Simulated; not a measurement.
A plane-wave DFT run (scalar-relativistic PAW potentials unless the input names others): input and command.

```yaml
crystal:
  lattice:
    - [-4.0085388377, 0.0, 0.0]
    - [-2.0042694188, -3.4714964655, 0.0]
    - [0.0, 0.0, 20.1329262659]
  atoms:
    - { symbol: Al, position: [0.6666666667, 0.6666666667, 0.1012270539] }
    - { symbol: Al, position: [1.0, 1.0, 0.7513370944] }
    - { symbol: Al, position: [0.3333333333, 0.3333333333, 0.4262820741] }
    - { symbol: Ga, position: [0.6666666667, 0.6666666667, 0.5891628954] }
    - { symbol: Ga, position: [1.0, 1.0, 0.2641078751] }
    - { symbol: Ga, position: [0.3333333333, 0.3333333333, 0.9142179156] }
    - { symbol: As, position: [0.6666666667, 0.6666666667, 0.2233461828] }
    - { symbol: As, position: [1.0, 0.0, 0.8734562233] }
    - { symbol: As, position: [0.3333333333, 0.3333333333, 0.548401203] }
    - { symbol: As, position: [0.6666666667, 0.6666666667, 0.7110198564] }
    - { symbol: As, position: [1.0, 0.0, 0.3859648361] }
    - { symbol: As, position: [0.3333333333, 0.3333333333, 0.0609098159] }
basis:
  ecutwfc: 420
kpoints:
  mp_grid: { grid: [8, 8, 2] }
hamiltonian:
  xc: pbesol
scf:
  occupations: { method: gaussian, width: 0.05 }
  eigensolver: { kind: davidson }
output:
  forces: true
  eigenvalues: true
  stress: true
```

```bash
dft run input.yaml --threads 2 --pin off --max-ram 5120MiB --backend cpu --events-out ev --progress --plain --runs-dir out
```

Abridged log:
```
Basis set: ecut = 420 eV, 5503 PW (Γ), exchange–correlation on 54×54×270 points (8 copies of the dense FFT grid, shifted against one another)
Bands: 83, of which v1, the nominal top of the filled ones, is band 69 counted from 1 (68 counted from 0)
Symmetry: 6 space group operations
k-points: 20 of 128 (time reversal used)
SCF iter   1: F=—  HF=-41685.391937 eV  |F-HF|=—  |Δ(HF+E_count)|=         —  Δρ=3.06e-3  dr2=5.80e-2  ethr=1.77e-3  ⟨swp⟩=9.6  Hψ=6869  notcnv=1
SCF iter   2: F=—  HF=-41685.379294 eV  |F-HF|=—  |Δ(HF+E_count)|=   1.26e-2  Δρ=1.59e-3  dr2=1.38e-2  ethr=4.21e-5  ⟨swp⟩=5.8  Hψ=3948  notcnv=0  defer=37
SCF iter   3: F=—  HF=-41685.377945 eV  |F-HF|=—  |Δ(HF+E_count)|=   1.35e-3  Δρ=6.59e-4  dr2=5.26e-3  ethr=1.00e-5  ⟨swp⟩=3.2  Hψ=3284  notcnv=0  defer=2
automatic band count: iteration 3 solves 77 bands in place of 83: the levels show a gap, and the empty bands left out lie too high to hold charge; the band table lists the bands solved (type scf.n_extra_bands for more)
SCF iter   4: F=—  HF=-41685.377848 eV  |F-HF|=—  |Δ(HF+E_count)|=   9.72e-5  Δρ=3.11e-4  dr2=7.87e-4  ethr=3.81e-6  ⟨swp⟩=3.5  Hψ=3309  notcnv=0  defer=3
SCF iter   5: F=—  HF=-41685.378097 eV  |F-HF|=—  |Δ(HF+E_count)|=   2.49e-4  Δρ=1.31e-4  dr2=6.39e-5  ethr=4.40e-8  ⟨swp⟩=4.0  Hψ=7570  notcnv=0
SCF iter   6: F=—  HF=-41685.378219 eV  |F-HF|=—  |Δ(HF+E_count)|=   1.22e-4  Δρ=4.20e-5  dr2=1.33e-5  ethr=4.40e-8  ⟨swp⟩=4.0  Hψ=3898  notcnv=0
SCF iter   7: F=—  HF=-41685.378220 eV  |F-HF|=—  |Δ(HF+E_count)|=   7.21e-7  Δρ=1.96e-5  dr2=1.89e-6  ethr=9.63e-9  ⟨swp⟩=4.0  Hψ=3741  notcnv=0
SCF iter   8: F=—  HF=-41685.378220 eV  |F-HF|=—  |Δ(HF+E_count)|=   2.03e-7  Δρ=9.39e-6  dr2=2.11e-7  ethr=1.37e-9  ⟨swp⟩=4.0  Hψ=3577  notcnv=0
SCF iter   9: F=-41685.378220 eV  HF=-41685.378220 eV  |F-HF|=2.91e-8  |Δ(HF+E_count)|=   3.30e-7  Δρ=3.24e-6  dr2=3.89e-8  ethr=1.53e-10  ⟨swp⟩=4.0  Hψ=4108  notcnv=0
SCF 1 converged in 9 iterations: F = -41685.378220 eV  dr2 = 3.89e-8
  Residual-converged pass: ⟨swp⟩=3.1  Hψ=3780  notcnv=0  max |occ|·‖R‖ = 6.5e-6 eV (tolerance 6.7e-6 eV) dr2=4.14e-8  dr2_onsite=3.76e-8  max |Δocc| = 1.8e-16
SCF converged after 9 iterations
Free energy (F): -41685.378220 eV
Harris-Foulkes:  -41685.378220 eV  (|F-HF|=2.91e-8)
Internal energy: -41685.378220 eV  (E = F + TS)
E sigma→0 (E₀):  -41685.378220 eV
Fermi energy:    7.149720 eV
--- Forces (eV/Å), atoms counted from 1 ---
  atom   1  Al     0.00000000     0.00000000    -0.32003589
  atom   2  Al     0.00000000     0.00000000    -0.10862280
  atom   3  Al     0.00000000     0.00000000    -0.09163271
  atom   4  Ga     0.00000000     0.00000000    -0.08602599
  atom   5  Ga     0.00000000     0.00000000    -0.08345591
  atom   6  Ga     0.00000000     0.00000000     1.15568170
  atom   7  As     0.00000000     0.00000000     0.10041659
  atom   8  As     0.00000000     0.00000000     0.32690223
  atom   9  As     0.00000000     0.00000000     0.07982723
  atom  10  As     0.00000000     0.00000000     0.08991749
  atom  11  As     0.00000000     0.00000000     0.09834269
  atom  12  As     0.00000000     0.00000000    -1.16130894
--- Stress (GPa, compression-positive) ---
       -0.141813       0.000000       0.000000
        0.000000      -0.141813       0.000000
        0.000000       0.000000      -2.258568
  P = ⅓ Tr σ = -0.8474 GPa (-8.474 kbar)
```

Apart from outputs and empty bands, the input differs from a reference run on usual settings in scf.eigensolver.kind: not typed → "davidson". The reference, at the same geometry (not necessarily relaxed), gave pressure -0.85 GPa, largest force 1.161 eV/Å, gap on the mesh 0.50 eV. This run converged in 9 SCF iterations (reference: 9) with an energy at zero smearing within 0.01 meV/atom of the reference's, pressure -0.85 GPa, largest force 1.161 eV/Å, gap on the mesh 0.50 eV.

It took 17 s on 2 threads of Intel(R) Xeon(R) 6975P-C (Granite Rapids) (shared host), peak memory 0.75 GiB.